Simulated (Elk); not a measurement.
# Al (Im-3m) in Elk: equation of state, part 2 of 2

Elk 11.2.3 (patched build).

## Step 7: Equation of state, PBEsol, 17.08 Å³/atom (volume scaled by 1.06)

elk.in

```
tasks
  0

xctype
  22

rgkmax
  10.0

gmaxvr
  20.0

lmaxapw
  10

lmaxo
  8

nrmtscf
  1.5

nxlo
  2

lorbcnd
  .true.

nempty
  8

epspot
  1e-06

epsengy
  1e-05

maxscl
  120

stype
  3

swidth
  0.001837466

tforce
  .true.

sppath
  './'

avec
  -3.06594264865 3.06594264865 3.06594264865
  3.06594264865 -3.06594264865 3.06594264865
  3.06594264865 3.06594264865 -3.06594264865

atoms
  1
  'Al.in'
  1
  0.0000000000 0.0000000000 0.0000000000   0.000 0.000 0.000

ngridk
  12 12 12
```

Al.in

```
 'Al'                                       : spsymb
 'aluminium'                                : spname
  -13.0000                                  : spzn
   49184.33496                              : spmass
  0.554700E-06    2.2000    55.3437    400    : rminsp, rmt, rmaxsp, nrmt
   6                                        : nstsp
   1   0   1   2.00000  T                   : nsp, lsp, ksp, occsp, spcore
   2   0   1   2.00000  T
   2   1   1   2.00000  F
   2   1   2   4.00000  F
   3   0   1   2.00000  F
   3   1   1   1.00000  F
   1                                        : apword
    0.1500   0  F                           : apwe0, apwdm, apwve
   0                                        : nlx
  4    : nlorb
   0   2                                    : lorbl, lorbord
    0.1500   0  F                           : lorbe0, lorbdm, lorbve
    0.1500   1  F
   1   2                                    : lorbl, lorbord
    0.1500   0  F                           : lorbe0, lorbdm, lorbve
    0.1500   1  F
   1   2                                    : lorbl, lorbord
    0.1500   0  F                           : lorbe0, lorbdm, lorbve
   -2.5562   0  T
   2   2
    0.3000   0  F
    0.3000   1  F
```

Potentials or basis: APW+lo converged.

Launch:

```bash
> OMP_NUM_THREADS=2 elk
```

INFO.OUT:

```text
┌─────────────────────────┐
│ Elk code version 11.2.3 │
└─────────────────────────┘

All units are atomic (Hartree, Bohr, etc.)

┌─────────────────────────────────────────────────┐
│ Ground-state run starting from atomic densities │
└─────────────────────────────────────────────────┘

Lattice vectors :
  -3.065942649       3.065942649       3.065942649
   3.065942649      -3.065942649       3.065942649
   3.065942649       3.065942649      -3.065942649

Reciprocal lattice vectors :
  0.3922207125E-16   1.024674305       1.024674305
   1.024674305      0.3922207125E-16   1.024674305
   1.024674305       1.024674305      0.3922207125E-16

Unit cell volume      :    115.2794966
Brillouin zone volume :    2.151728804

Muffin-tin inner radius fraction :   0.1000000000E-01

Nuclei treated as point charges

Species : 1 (Al)
 parameters loaded from : Al.in
 name : aluminium
 nuclear charge    :   -13.00000000
 electronic charge :    13.00000000
 atomic mass :    49184.33496
 muffin-tin radius :    2.200000000
 number of radial points in muffin-tin :    597
 inner part over the whole radius :   0.9988253821E-02
 number on inner part of muffin-tin    :    421
 approximate nuclear radius :   0.5839653600E-04
 number of mesh points to nuclear radius :    194
 atomic positions (lattice), magnetic fields (Cartesian) :
  1 :   0.00000000  0.00000000  0.00000000    0.00000000  0.00000000  0.00000000

Total number of atoms per unit cell :    1
Total muffin-tin volume :    44.60223810
 ratio of muffin-tin to unit cell volume :   0.3869052122

Spin treatment :
 spin-unpolarised

Number of Bravais lattice symmetries :   48
Number of crystal symmetries         :   48
Crystal has inversion symmetry
Real symmetric eigensolver will be used

k-point grid :     12    12    12
k-point offset :    0.000000000       0.000000000       0.000000000
k-point set is reduced with full crystal symmetry group
Total number of k-points :       72

Muffin-tin radius times maximum |G+k| :    10.00000000
 using average radius
Maximum |G+k| for APW functions       :    4.545454545
Maximum (1/2)|G+k|²                   :    10.33057851
Maximum |G| for potential and density :    20.00000000
Constant for pseudocharge density :   11
 order of it for each species :   18
 order of it for pair densities of each species (exact exchange by exxq0 0: 20) :   18
Radial integration step length :    1

G-vector grid sizes :     35    35    35
Number of G-vectors :    15587

Maximum angular momentum used for
 APW functions            :   10
 outer part of muffin-tin :    8
 inner part of muffin-tin :    2

Total nuclear charge    :   -13.00000000
Total core charge       :    4.000000000
Total valence charge    :    9.000000000
Total excess charge     :    0.000000000
Total electronic charge :    13.00000000

Effective Wigner radius, rₛ :    1.284024676

Number of empty states         :      8
Total number of valence states :     13
Total number of core states    :      4

Conduction state local-orbitals added automatically
Third-order local-orbitals added for an l without core states : F
Total number of local-orbitals :    109

Exchange-correlation functional :     22     0     0
 PBEsol, Phys. Rev. Lett. 100, 136406 (2008)
 gradient requirement :    1
 generalised gradient approximation (GGA)

Smearing type :    3
[... 16 lines left out ...]

Energies :
 Fermi                       :     0.19798013208734
 sum of occupied eigenvalues :     -129.85093752788
 electron kinetic            :      242.51733378068
 core electron kinetic       :      180.41855277547
 Coulomb                     :     -466.84470975013
 Coulomb potential           :     -348.56699194205
 nuclear-nuclear             :     -50.150192244942
 electron-nuclear            :     -485.96403886386
 Madelung                    :     -292.56121377910
 xc potential                :     -23.801279366508
 exchange                    :     -17.537042588369
 correlation                 :    -0.58617246010598
 electron entropic           :    -0.14813452027059E-03
 total energy                :     -242.45073915244

Density of states at Fermi energy :    13.10928518
 (states/Hartree/unit cell)

Estimated indirect band gap :   0.2809869961E-02
 from k-point 31 to k-point 61
Estimated direct band gap   :   0.2148035803E-01
 at k-point 30

Charges :
 core                        :    4.000000000
 valence                     :    9.000000000
 interstitial                :    1.816597603
 muffin-tins (core leakage)
  species : 1 (Al)
   atom 1                    :    11.18340240     (  0.5002161329E-03)
 total in muffin-tins        :    11.18340240
 total calculated charge     :    12.99950043
 total charge                :    13.00000000
 error                       :   0.4995681168E-03

┌─────────────────┐
│ Loop number : 2 │
└─────────────────┘

Energies :
 Fermi                       :     0.19847214710082
 sum of occupied eigenvalues :     -129.84849500190
 electron kinetic            :      242.40429340304
 core electron kinetic       :      180.38110605528
 Coulomb                     :     -466.84636615538
 Coulomb potential           :     -348.56703187702
 nuclear-nuclear             :     -50.150192244942
 electron-nuclear            :     -485.96712454886
 Madelung                    :     -292.56285021687
 xc potential                :     -23.685756527910
 exchange                    :     -17.537196143368
 correlation                 :    -0.58617327566301
 electron entropic           :    -0.14812040782414E-03
 total energy                :     -242.56559029178

Density of states at Fermi energy :    13.10824313
 (states/Hartree/unit cell)

Estimated indirect band gap :   0.2814011992E-02
 from k-point 31 to k-point 61
Estimated direct band gap   :   0.2146422910E-01
 at k-point 30

Charges :
 core                        :    4.000000000
 valence                     :    9.000000000
 interstitial                :    1.816483592
 muffin-tins (core leakage)
  species : 1 (Al)
   atom 1                    :    11.18351641     (  0.4999632003E-03)
 total in muffin-tins        :    11.18351641
 total calculated charge     :    12.99950069
 total charge                :    13.00000000
 error                       :   0.4993108239E-03

RMS change in Kohn-Sham potential (target) :   0.5875264615     (  0.1000000000E-05)
Absolute change in total energy (target)   :   0.1148511393     (  0.1000000000E-04)

[... 11 loops left out; their totals and residuals stand in TOTENERGY.OUT and RMSDVS.OUT ...]

┌──────────────────┐
│ Loop number : 14 │
└──────────────────┘

Energies :
 Fermi                       :     0.25625197213215
 sum of occupied eigenvalues :     -129.44897510764
 electron kinetic            :      242.73103214312
 core electron kinetic       :      180.41835215538
 Coulomb                     :     -466.93975018368
 Coulomb potential           :     -348.53449901268
 nuclear-nuclear             :     -50.150192244942
 electron-nuclear            :     -486.16263909290
 Madelung                    :     -292.67250067734
 xc potential                :     -23.645508238088
 exchange                    :     -17.547486011431
 correlation                 :    -0.58621772926278
 electron entropic           :    -0.14738788467413E-03
 total energy                :     -242.34256916914

Density of states at Fermi energy :    13.07215344
 (states/Hartree/unit cell)

Estimated indirect band gap :   0.3196928611E-02
 from k-point 31 to k-point 61
Estimated direct band gap   :   0.1997622773E-01
 at k-point 30

Charges :
 core                        :    4.000000000
 valence                     :    9.000000000
 interstitial                :    1.806039963
 muffin-tins (core leakage)
  species : 1 (Al)
   atom 1                    :    11.19396004     (  0.4771246788E-03)
 total in muffin-tins        :    11.19396004
 total calculated charge     :    12.99952399
 total charge                :    13.00000000
 error                       :   0.4760058769E-03

RMS change in Kohn-Sham potential (target) :   0.1368652187E-07 (  0.1000000000E-05)
Absolute change in total energy (target)   :   0.5648370120E-05 (  0.1000000000E-04)

Convergence targets achieved

┌──────────────────┐
│ Loop number : 15 │
└──────────────────┘

Energies :
 Fermi                       :     0.25625198731011
 sum of occupied eigenvalues :     -129.44897511401
 electron kinetic            :      242.73103213771
 core electron kinetic       :      180.41835213909
 Coulomb                     :     -466.93975017852
 Coulomb potential           :     -348.53449896105
 nuclear-nuclear             :     -50.150192244942
 electron-nuclear            :     -486.16263913026
 Madelung                    :     -292.67250069800
 xc potential                :     -23.645508290674
 exchange                    :     -17.547486014452
 correlation                 :    -0.58621772921814
 electron entropic           :    -0.14738788498090E-03
 total energy                :     -242.34256917237

Density of states at Fermi energy :    13.07215351
 (states/Hartree/unit cell)

Estimated indirect band gap :   0.3196928955E-02
 from k-point 31 to k-point 61
Estimated direct band gap   :   0.1997622623E-01
 at k-point 30

Charges :
 core                        :    4.000000000
 valence                     :    9.000000000
 interstitial                :    1.806039954
 muffin-tins (core leakage)
  species : 1 (Al)
   atom 1                    :    11.19396005     (  0.4771246670E-03)
 total in muffin-tins        :    11.19396005
 total calculated charge     :    12.99952399
 total charge                :    13.00000000
 error                       :   0.4760058649E-03

┌──────────────────────────────┐
│ Self-consistent loop stopped │
└──────────────────────────────┘

Warning : core states of species 1 leak from the muffin-tin :   0.4771246670E-03

Wrote STATE.OUT

Warning : forces can be off the total's slope at a low rgkmax or by a GGA

Forces :
 species :    1 (Al)
  atom :    1
   Hellmann-Feynman          :     0.00000000   -0.00000000   -0.00000000
   IBS                       :     0.00000000    0.00000000    0.00000000
   total force               :     0.00000000    0.00000000    0.00000000
   total magnitude           :     0.00000000
```

Run time: 16 s. Hardware: 2 threads of Arm Neoverse V1, shared host; peak memory 0.09 GiB.

Results:

```yaml
Free_energy: -6594.4773 eV
Band_gap_on_the_k_mesh: none (metal or under the smearing width)
Density_of_states_at_the_Fermi_level: 0.48 states/eV per cell
```

Caveat: some core charge leaks from the spheres.

## Step 8: Equation of state, PBEsol

No new run: the results of the series are fitted here.

Results:

```yaml
Equilibrium_volume: 16.59 Å³/atom
Bulk_modulus: 73 GPa
Pressure_derivative_of_the_bulk_modulus: 3.9
```

Energy against volume, from the lowest point:
```
volume (Å³/atom)  energy (meV/atom)
          15.149              32.97
          15.471              19.09
          15.793               9.23
          16.116               2.97
          16.438               0.00
          16.760               0.03
          17.083               2.78
```
